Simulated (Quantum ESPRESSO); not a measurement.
# ZrSe2 (P-3m1) in Quantum ESPRESSO: notebook

One crystal, ZrSe2, is run at these levels: PBEsol, PBE, LDA; tasks: band structure.

Everything below comes from runs of Quantum ESPRESSO 7.5. Logs are shortened: lines on timing, memory, paths and dates and some standing lists are left out, and cuts for length are marked.

**The experiment to reproduce.**

From “Stress-Tuned Optical Transitions in Layered 1T-MX2 (M= Hf, Zr, Sn; X= S, Se) Crystals”, 2022, arxiv:2210.12074, for a bulk crystal of ZrSe2: band gap 1.2 eV (indirect).

The results are compared with them further down.

## Step 1: The structure

It takes space group P-3m1 (No. 164, trigonal). Conventional cell: a = 3.798 Å, b = 3.798 Å, c = 6.192 Å, α = 90.00°, β = 90.00°, γ = 120.00°. Zr (site symmetry -3m) is surrounded by 6 Se at 2.68 Å. Se (site symmetry 3m) has 3 Zr at 2.68 Å as nearest neighbours.

## Step 2: Band structure, PBEsol

Contents of pw.in:

```
&CONTROL
  calculation = 'scf'
  prefix = 'pwscf'
  outdir = './tmp'
  pseudo_dir = './pseudo'
  tprnfor = .true.
  tstress = .true.
  disk_io = 'low'
/
&SYSTEM
  ibrav = 0
  nat = 3
  ntyp = 2
  ecutwfc = 86
  nbnd = 31
  occupations = 'smearing'
  smearing = 'fd'
  degauss = 0.00367493
/
&ELECTRONS
  conv_thr = 6d-10
  electron_maxstep = 120
  mixing_beta = 0.5
/
ATOMIC_SPECIES
Zr    91.2240 Zr.upf
Se    78.9710 Se.upf
CELL_PARAMETERS angstrom
   3.7980000000    0.0000000000    0.0000000000
  -1.8990000000    3.2891644836    0.0000000000
   0.0000000000    0.0000000000    6.1920000000
ATOMIC_POSITIONS angstrom
Zr     0.0000000000    0.0000000000    0.0000000000
Se     1.8990000002    1.0963881611    4.6440000000
Se    -0.0000000002    2.1927763225    1.5480000000
K_POINTS automatic
8 8 5 0 0 0
```

Contents of bands.in:

```
&CONTROL
  calculation = 'bands'
  prefix = 'pwscf'
  outdir = './tmp'
  pseudo_dir = './pseudo'
  disk_io = 'low'
  verbosity = 'high'
/
&SYSTEM
  ibrav = 0
  nat = 3
  ntyp = 2
  ecutwfc = 86
  nbnd = 31
  occupations = 'smearing'
  smearing = 'fd'
  degauss = 0.00367493
/
&ELECTRONS
  conv_thr = 1d-08
  electron_maxstep = 120
  mixing_beta = 0.5
  diago_full_acc = .true.
/
ATOMIC_SPECIES
Zr    91.2240 Zr.upf
Se    78.9710 Se.upf
CELL_PARAMETERS angstrom
   3.7980000000    0.0000000000    0.0000000000
  -1.8990000000    3.2891644836    0.0000000000
   0.0000000000    0.0000000000    6.1920000000
ATOMIC_POSITIONS angstrom
Zr     0.0000000000    0.0000000000    0.0000000000
Se     1.8990000002    1.0963881611    4.6440000000
Se    -0.0000000002    2.1927763225    1.5480000000
K_POINTS crystal
60
 0.0000000000  0.0000000000  0.0000000000 1
 0.0625000000  0.0000000000  0.0000000000 1
 0.1250000000  0.0000000000  0.0000000000 1
 0.1875000000  0.0000000000  0.0000000000 1
 0.2500000000  0.0000000000  0.0000000000 1
 0.3125000000  0.0000000000  0.0000000000 1
 0.3750000000  0.0000000000  0.0000000000 1
 0.4375000000  0.0000000000  0.0000000000 1
 0.5000000000  0.0000000000  0.0000000000 1
 0.4583333333  0.0833333333  0.0000000000 1
 0.4166666667  0.1666666667  0.0000000000 1
 0.3750000000  0.2500000000  0.0000000000 1
 0.3333333333  0.3333333333  0.0000000000 1
 0.2962962963  0.2962962963  0.0000000000 1
 0.2592592593  0.2592592593  0.0000000000 1
 0.2222222222  0.2222222222  0.0000000000 1
 0.1851851852  0.1851851852  0.0000000000 1
 0.1481481481  0.1481481481  0.0000000000 1
 0.1111111111  0.1111111111  0.0000000000 1
 0.0740740741  0.0740740741  0.0000000000 1
 0.0370370370  0.0370370370  0.0000000000 1
 0.0000000000  0.0000000000  0.0000000000 1
 0.0000000000  0.0000000000  0.1250000000 1
 0.0000000000  0.0000000000  0.2500000000 1
 0.0000000000  0.0000000000  0.3750000000 1
 0.0000000000  0.0000000000  0.5000000000 1
 0.0625000000  0.0000000000  0.5000000000 1
 0.1250000000  0.0000000000  0.5000000000 1
 0.1875000000  0.0000000000  0.5000000000 1
 0.2500000000  0.0000000000  0.5000000000 1
 0.3125000000  0.0000000000  0.5000000000 1
 0.3750000000  0.0000000000  0.5000000000 1
 0.4375000000  0.0000000000  0.5000000000 1
 0.5000000000  0.0000000000  0.5000000000 1
 0.4666666667  0.0666666667  0.5000000000 1
 0.4333333333  0.1333333333  0.5000000000 1
 0.4000000000  0.2000000000  0.5000000000 1
 0.3666666667  0.2666666667  0.5000000000 1
 0.3333333333  0.3333333333  0.5000000000 1
 0.3000000000  0.3000000000  0.5000000000 1
 0.2666666667  0.2666666667  0.5000000000 1
 0.2333333333  0.2333333333  0.5000000000 1
 0.2000000000  0.2000000000  0.5000000000 1
 0.1666666667  0.1666666667  0.5000000000 1
 0.1333333333  0.1333333333  0.5000000000 1
 0.1000000000  0.1000000000  0.5000000000 1
 0.0666666667  0.0666666667  0.5000000000 1
 0.0333333333  0.0333333333  0.5000000000 1
 0.0000000000  0.0000000000  0.5000000000 1
 0.5000000000  0.0000000000  0.5000000000 1
 0.5000000000  0.0000000000  0.4000000000 1
 0.5000000000  0.0000000000  0.3000000000 1
 0.5000000000  0.0000000000  0.2000000000 1
 0.5000000000  0.0000000000  0.1000000000 1
 0.5000000000  0.0000000000  0.0000000000 1
 0.3333333333  0.3333333333  0.0000000000 1
 0.3333333333  0.3333333333  0.1250000000 1
 0.3333333333  0.3333333333  0.2500000000 1
 0.3333333333  0.3333333333  0.3750000000 1
 0.3333333333  0.3333333333  0.5000000000 1
```

Potentials or basis: PseudoDojo 0.4.1 SR PBEsol standard.

Launch:

```
$ OMP_NUM_THREADS=1 pw.x -in pw.in > pw.out
$ OMP_NUM_THREADS=1 pw.x -in bands.in > bands.out
```

pw.out:

```text
This program is part of the open-source Quantum ESPRESSO suite
     for quantum simulation of materials; please cite
[... 9 lines left out ...]
     --------------------
     sticks:   dense  smooth     PW     G-vecs:    dense   smooth      PW
     Sum        1225    1225    349                56217    56217    8497

     Using Slab Decomposition

     bravais-lattice index     =            0
     lattice parameter (alat)  =       7.1772  a.u.
     unit-cell volume          =     521.9971 (a.u.)^3
     number of atoms/cell      =            3
     number of atomic types    =            2
     number of electrons       =        44.00
     number of Kohn-Sham states=           31
     kinetic-energy cutoff     =      86.0000  Ry
     charge density cutoff     =     344.0000  Ry
     scf convergence threshold =      6.0E-10
     mixing beta               =       0.5000
     number of iterations used =            8  plain     mixing
     Exchange-correlation= PBESOL
                           (   1   4  10   8   0   0   0)

     celldm(1)=   7.177180  celldm(2)=   0.000000  celldm(3)=   0.000000
     celldm(4)=   0.000000  celldm(5)=   0.000000  celldm(6)=   0.000000

     crystal axes: (cart. coord. in units of alat)
               a(1) = (   1.000000   0.000000   0.000000 )
               a(2) = (  -0.500000   0.866025   0.000000 )
               a(3) = (   0.000000   0.000000   1.630332 )

     reciprocal axes: (cart. coord. in units 2 pi/alat)
               b(1) = (  1.000000  0.577350 -0.000000 )
               b(2) = (  0.000000  1.154701  0.000000 )
               b(3) = (  0.000000 -0.000000  0.613372 )

     PseudoPot. # 1 for Zr read from file:
     Zr.upf
     Pseudo is Norm-conserving + core correction, Zval = 12.0
     Generated using ONCVPSP code by D. R. Hamann
     Using radial grid of 1604 points,  6 beta functions with:
                l(1) =   0
                l(2) =   0
                l(3) =   1
                l(4) =   1
                l(5) =   2
                l(6) =   2

     PseudoPot. # 2 for Se read from file:
     Se.upf
     Pseudo is Norm-conserving + core correction, Zval = 16.0
     Generated using ONCVPSP code by D. R. Hamann
     Using radial grid of 1198 points,  6 beta functions with:
                l(1) =   0
                l(2) =   0
                l(3) =   1
                l(4) =   1
                l(5) =   2
                l(6) =   2

     atomic species   valence    mass     pseudopotential
     Zr               12.00    91.22400     Zr( 1.00)
     Se               16.00    78.97100     Se( 1.00)

     12 Sym. Ops., with inversion, found

   Cartesian axes

     site n.     atom                  positions (alat units)
         1        Zr     tau(   1) = (   0.0000000   0.0000000   0.0000000  )
         2        Se     tau(   2) = (   0.5000000   0.2886751   1.2227488  )
         3        Se     tau(   3) = (  -0.0000000   0.5773503   0.4075829  )

     number of k points=    40  Fermi-Dirac smearing, width (Ry)=  0.0037
                       cart. coord. in units 2pi/alat
        k(    1) = (   0.0000000   0.0000000   0.0000000), wk =   0.0062500
        k(    2) = (   0.0000000   0.0000000   0.1226744), wk =   0.0125000
        k(    3) = (   0.0000000   0.0000000   0.2453488), wk =   0.0125000
        k(    4) = (   0.0000000   0.1443376   0.0000000), wk =   0.0375000
        k(    5) = (   0.0000000   0.1443376   0.1226744), wk =   0.0375000
        k(    6) = (   0.0000000   0.1443376   0.2453488), wk =   0.0375000
[... 32 lines left out ...]
        k(   39) = (  -0.1250000   0.5051815  -0.1226744), wk =   0.0750000
        k(   40) = (  -0.1250000   0.5051815  -0.2453488), wk =   0.0750000

     Dense  grid:    56217 G-vectors     FFT dimensions: (  45,  45,  72)

     Initial potential from superposition of free atoms

     starting charge      43.9977, renormalised to      44.0000
     Starting wfcs are   28 randomized atomic wfcs +    3 random wfcs

     Self-consistent Calculation

     iteration #  1     ecut=    86.00 Ry     beta= 0.50
     Davidson diagonalization with overlap
     ethr =  1.00E-02,  avg # of iterations =  6.0

     Threshold (ethr) on eigenvalues was too large:
     Diagonalizing with lowered threshold

     Davidson diagonalization with overlap
     ethr =  2.37E-04,  avg # of iterations =  2.3

     total energy              =    -585.90273523 Ry
     estimated scf accuracy    <       0.10634418 Ry

     iteration #  2     ecut=    86.00 Ry     beta= 0.50
     Davidson diagonalization with overlap
     ethr =  2.42E-04,  avg # of iterations =  2.1

     total energy              =    -585.91366044 Ry
     estimated scf accuracy    <       0.03749713 Ry

     iteration #  3     ecut=    86.00 Ry     beta= 0.50
     Davidson diagonalization with overlap
     ethr =  8.52E-05,  avg # of iterations =  3.4

     total energy              =    -585.92235256 Ry
     estimated scf accuracy    <       0.02133045 Ry
[... 33 lines left out ...]
     total energy              =    -585.92524613 Ry
     estimated scf accuracy    <          3.4E-09 Ry

     iteration #  9     ecut=    86.00 Ry     beta= 0.50
     Davidson diagonalization with overlap
     ethr =  7.83E-12,  avg # of iterations =  3.3

     total energy              =    -585.92524613 Ry
     estimated scf accuracy    <          1.2E-09 Ry

     iteration # 10     ecut=    86.00 Ry     beta= 0.50
     Davidson diagonalization with overlap
     ethr =  2.81E-12,  avg # of iterations =  2.0

     End of self-consistent calculation

          k = 0.0000 0.0000 0.0000 (  7043 PWs)   bands (ev):

   -40.4001 -38.0265 -38.0265 -38.0265 -38.0265 -38.0166 -38.0166 -38.0163
   -38.0163 -38.0123 -38.0121 -18.4805 -18.3691 -18.3691  -4.2676  -3.0010
     4.2611   6.2398   6.2398   8.9269   8.9269   8.9819   9.9907   9.9907
    10.5174  13.3107  13.3107  13.5442  13.9216  17.8808  17.8808

          k = 0.0000 0.0000 0.1227 (  7031 PWs)   bands (ev):

   -40.4001 -38.0266 -38.0266 -38.0264 -38.0264 -38.0166 -38.0166 -38.0163
   -38.0163 -38.0123 -38.0121 -18.4806 -18.3691 -18.3691  -4.1963  -3.1119
     4.5425   6.2556   6.2556   8.2417   8.8682   8.8682   9.9812   9.9812
    10.7466  13.4433  13.4433  14.0275  14.1749  17.9613  17.9613

          k = 0.0000 0.0000 0.2453 (  7048 PWs)   bands (ev):

   -40.4001 -38.0267 -38.0267 -38.0263 -38.0263 -38.0166 -38.0166 -38.0163
   -38.0163 -38.0122 -38.0121 -18.4808 -18.3691 -18.3691  -4.0408  -3.3292
     5.2013   6.2820   6.2820   7.1246   8.7760   8.7760   9.9651   9.9651
    10.8848  13.6700  13.6700  14.3162  15.3098  17.7453  18.0428
[... 248 lines left out ...]
   -40.3906 -38.0265 -38.0263 -38.0260 -38.0236 -38.0165 -38.0164 -38.0162
   -38.0161 -38.0119 -38.0118 -18.5417 -18.4351 -18.4248  -3.2244  -3.0569
     4.5952   5.5991   6.3828   6.5056   6.9506   7.2315  10.0657  11.3004
    11.6694  13.2571  14.1571  15.1842  16.3924  17.2916  17.8944

          k =-0.1250 0.5052-0.2453 (  7026 PWs)   bands (ev):

   -40.3906 -38.0266 -38.0263 -38.0261 -38.0235 -38.0165 -38.0164 -38.0162
   -38.0161 -38.0118 -38.0118 -18.5416 -18.4352 -18.4248  -3.2828  -2.9902
     4.5294   5.3414   6.3314   6.5721   7.1933   7.6040   9.8971  11.3061
    11.6532  13.1808  14.4156  14.6838  15.7941  16.9931  18.3916

     the Fermi energy is     9.1448 ev

!    total energy              =    -585.92524613 Ry
     estimated scf accuracy    <          8.9E-12 Ry
     smearing contrib. (-TS)   =      -0.00004418 Ry
     internal energy E=F+TS    =    -585.92520195 Ry

     The total energy is F=E-TS. E is the sum of the following terms:
     one-electron contribution =    -323.77209111 Ry
     hartree contribution      =     171.39777258 Ry
     xc contribution           =    -115.79408941 Ry
     ewald contribution        =    -317.75679400 Ry

     convergence has been achieved in  10 iterations

     Forces acting on atoms (cartesian axes, Ry/au):

     atom    1 type  1   force =    -0.00000000    0.00000000    0.00000000
     atom    2 type  2   force =     0.00000000   -0.00000000   -0.00329172
     atom    3 type  2   force =    -0.00000000   -0.00000000    0.00329172

     Total force =     0.004655     Total SCF correction =     0.000027

     Computing stress (Cartesian axis) and pressure

          total   stress  (Ry/bohr**3)                   (kbar)     P=      -11.82
  -0.00012608  -0.00000000  -0.00000000          -18.55       -0.00       -0.00
  -0.00000000  -0.00012608  -0.00000000           -0.00      -18.55       -0.00
   0.00000000   0.00000000   0.00001106            0.00        0.00        1.63

=------------------------------------------------------------------------------=
   JOB DONE.
=------------------------------------------------------------------------------=
```

Wall time 4.5 min (1 thread of Arm Neoverse V2, shared host); peak memory 0.25 GiB.

Results:

```
Free energy             : -7971.9191 eV
Pressure                : -1.2 GPa
Largest force           : 0.085 eV/Å
Band gap on the k mesh  : 0.35 eV, indirect (least direct gap 1.01 eV)
Band gap along the path : 0.31 eV, indirect (least direct gap 1.01 eV)
```

Forces on the atoms (eV/Å):
```
Zr   0.000  0.000  0.000
Se   0.000  0.000 -0.085
Se   0.000  0.000  0.085
```

Levels at the corners of the path, in eV from the valence-band top:
```csv
point,band 20,band 21,band 22,band 23,band 24,band 25
Γ,-0.06,-0.06,-0.01,1.00,1.00,1.53
M,-2.52,-2.16,-1.38,0.52,2.48,2.81
K,-2.33,-2.33,-1.77,1.64,2.57,2.57
Γ,-0.06,-0.06,-0.01,1.00,1.00,1.53
A,-2.11,-0.23,-0.23,0.97,0.97,1.91
L,-2.54,-1.07,-0.99,0.31,2.47,2.80
H,-2.40,-2.01,-2.01,1.71,2.16,2.16
A,-2.11,-0.23,-0.23,0.97,0.97,1.91
L,-2.54,-1.07,-0.99,0.31,2.47,2.80
M,-2.52,-2.16,-1.38,0.52,2.48,2.81
K,-2.33,-2.33,-1.77,1.64,2.57,2.57
H,-2.40,-2.01,-2.01,1.71,2.16,2.16
```

Caveat: this functional lacks dispersion, which binds the layers, so the pressure and a relaxed spacing across them are unreliable.

## Step 3: Band structure, PBE

Changes to pw.in since step 2:

```diff
@@ -31,6 +31,6 @@
    0.0000000000    0.0000000000    6.1920000000
-ATOMIC_POSITIONS angstrom
+ATOMIC_POSITIONS crystal
 Zr     0.0000000000    0.0000000000    0.0000000000
-Se     1.8990000002    1.0963881611    4.6440000000
-Se    -0.0000000002    2.1927763225    1.5480000000
+Se     0.6666666667    0.3333333333    0.7500000000
+Se     0.3333333333    0.6666666667    0.2500000000
 K_POINTS automatic
```

Contents of pp_density.in:

```
&INPUTPP
  prefix = 'pwscf'
  outdir = './tmp'
  filplot = 'density.dat'
  plot_num = 0
/
&PLOT
  nfile = 1
  filepp(1) = 'density.dat'
  iflag = 3
  output_format = 6
  fileout = 'density.cube'
/
```

Contents of pp_potential.in:

```
&INPUTPP
  prefix = 'pwscf'
  outdir = './tmp'
  filplot = 'potential.dat'
  plot_num = 11
/
&PLOT
  nfile = 1
  filepp(1) = 'potential.dat'
  iflag = 3
  output_format = 6
  fileout = 'potential.cube'
/
```

Contents of pp_elf.in:

```
&INPUTPP
  prefix = 'pwscf'
  outdir = './tmp'
  filplot = 'elf.dat'
  plot_num = 8
/
&PLOT
  nfile = 1
  filepp(1) = 'elf.dat'
  iflag = 3
  output_format = 6
  fileout = 'elf.cube'
/
```

Changes to bands.in since step 2:

```diff
@@ -31,6 +31,6 @@
    0.0000000000    0.0000000000    6.1920000000
-ATOMIC_POSITIONS angstrom
+ATOMIC_POSITIONS crystal
 Zr     0.0000000000    0.0000000000    0.0000000000
-Se     1.8990000002    1.0963881611    4.6440000000
-Se    -0.0000000002    2.1927763225    1.5480000000
+Se     0.6666666667    0.3333333333    0.7500000000
+Se     0.3333333333    0.6666666667    0.2500000000
 K_POINTS crystal
```

Potentials or basis: PseudoDojo 0.4.1 SR PBE standard.

Launch:

```
$ OMP_NUM_THREADS=1 pw.x -in pw.in > pw.out
$ OMP_NUM_THREADS=1 pp.x -in pp_density.in > pp_density.out
$ OMP_NUM_THREADS=1 pp.x -in pp_potential.in > pp_potential.out
$ OMP_NUM_THREADS=1 pp.x -in pp_elf.in > pp_elf.out
$ OMP_NUM_THREADS=1 pw.x -in bands.in > bands.out
```

It took 4.6 min on 1 thread of Arm Neoverse V2, shared host; peak memory 0.25 GiB.

The run converged. Its results:

* Free energy: -7979.5009 eV
* Pressure: 2.0 GPa
* Largest force: 0.288 eV/Å
* Band gap on the k mesh: 0.40 eV, indirect (least direct gap 1.05 eV)
* Band gap along the path: 0.36 eV, indirect (least direct gap 1.05 eV)

Forces on the atoms (eV/Å):
```
Zr   0.000  0.000  0.000
Se   0.000  0.000 -0.288
Se   0.000  0.000  0.288
```

Stress tensor (GPa, compression positive):
```
1.41 0.00 0.00
0.00 1.41 0.00
0.00 0.00 3.08
```

Levels at the corners of the path, in eV from the valence-band top:
```tsv
point	band 19	band 20	band 21	band 22	band 23	band 24	band 25	band 26
Γ	-2.74	-0.06	-0.06	-0.01	1.04	1.04	1.57	4.32
M	-2.67	-2.52	-2.14	-1.37	0.56	2.50	2.84	4.84
K	-3.56	-2.32	-2.32	-1.76	1.68	2.59	2.59	4.07
Γ	-2.74	-0.06	-0.06	-0.01	1.04	1.04	1.57	4.32
A	-2.69	-2.06	-0.23	-0.23	1.01	1.01	1.96	4.71
L	-2.69	-2.53	-1.07	-0.99	0.36	2.50	2.83	4.48
H	-3.37	-2.37	-2.01	-2.01	1.75	2.20	2.20	4.86
A	-2.69	-2.06	-0.23	-0.23	1.01	1.01	1.96	4.71
L	-2.69	-2.53	-1.07	-0.99	0.36	2.50	2.83	4.48
M	-2.67	-2.52	-2.14	-1.37	0.56	2.50	2.84	4.84
K	-3.56	-2.32	-2.32	-1.76	1.68	2.59	2.59	4.07
H	-3.37	-2.37	-2.01	-2.01	1.75	2.20	2.20	4.86
```

Caveat: this functional lacks dispersion, which binds the layers, so the pressure and a relaxed spacing across them are unreliable.

## Step 4: Band structure, LDA

Changes to pw.in since step 3:

```diff
@@ -11,2 +11,3 @@
   ibrav = 0
+  celldm(1) = 8
   nat = 3
@@ -27,6 +28,6 @@
 Se    78.9710 Se.upf
-CELL_PARAMETERS angstrom
-   3.7980000000    0.0000000000    0.0000000000
-  -1.8990000000    3.2891644836    0.0000000000
-   0.0000000000    0.0000000000    6.1920000000
+CELL_PARAMETERS alat
+  0.8971474776661   0.0000000000000   0.0000000000000
+ -0.4485737388330   0.7769525066063   0.0000000000000
+  0.0000000000000   0.0000000000000   1.4626480204603
 ATOMIC_POSITIONS crystal
```

Changes to bands.in since step 3:

```diff
@@ -10,2 +10,3 @@
   ibrav = 0
+  celldm(1) = 8
   nat = 3
@@ -23,2 +24,3 @@
   diago_full_acc = .true.
+  startingwfc = 'random'
 /
@@ -27,6 +29,6 @@
 Se    78.9710 Se.upf
-CELL_PARAMETERS angstrom
-   3.7980000000    0.0000000000    0.0000000000
-  -1.8990000000    3.2891644836    0.0000000000
-   0.0000000000    0.0000000000    6.1920000000
+CELL_PARAMETERS alat
+  0.8971474776661   0.0000000000000   0.0000000000000
+ -0.4485737388330   0.7769525066063   0.0000000000000
+  0.0000000000000   0.0000000000000   1.4626480204603
 ATOMIC_POSITIONS crystal
```

Potentials or basis: PseudoDojo 0.4.1 SR LDA standard.

Launch:

```
$ OMP_NUM_THREADS=1 pw.x -in pw.in > pw.out
$ OMP_NUM_THREADS=1 pw.x -in bands.in > bands.out
```

Run time: 4.3 min. Hardware: 1 thread of Intel Xeon Platinum 8488C (Sapphire Rapids), shared host; peak memory 0.26 GiB.

Results (log left out):

* Free energy: -7978.1840 eV
* Pressure: -3.1 GPa
* Largest force: 0.078 eV/Å
* Band gap on the k mesh: 0.33 eV, indirect (least direct gap 0.97 eV)
* Band gap along the path: 0.28 eV, indirect (least direct gap 0.97 eV)

Forces on the atoms (eV/Å):
```
Zr   0.000  0.000  0.000
Se   0.000  0.000  0.078
Se   0.000  0.000 -0.078
```

Stress tensor (GPa, compression positive):
```
-3.74  0.00  0.00
 0.00 -3.74  0.00
 0.00  0.00 -1.91
```

Levels at the corners of the path, in eV from the valence-band top:
```tsv
point	band 20	band 21	band 22	band 23	band 24	band 25
Γ	-0.06	-0.06	-0.01	0.97	0.97	1.48
M	-2.52	-2.16	-1.38	0.49	2.42	2.76
K	-2.33	-2.33	-1.76	1.60	2.52	2.52
Γ	-0.06	-0.06	-0.01	0.97	0.97	1.48
A	-2.13	-0.23	-0.23	0.94	0.94	1.86
L	-2.54	-1.06	-0.98	0.28	2.42	2.74
H	-2.40	-2.01	-2.01	1.66	2.11	2.11
A	-2.13	-0.23	-0.23	0.94	0.94	1.86
L	-2.54	-1.06	-0.98	0.28	2.42	2.74
M	-2.52	-2.16	-1.38	0.49	2.42	2.76
K	-2.33	-2.33	-1.76	1.60	2.52	2.52
H	-2.40	-2.01	-2.01	1.66	2.11	2.11
```

[end of part 1 of 2]
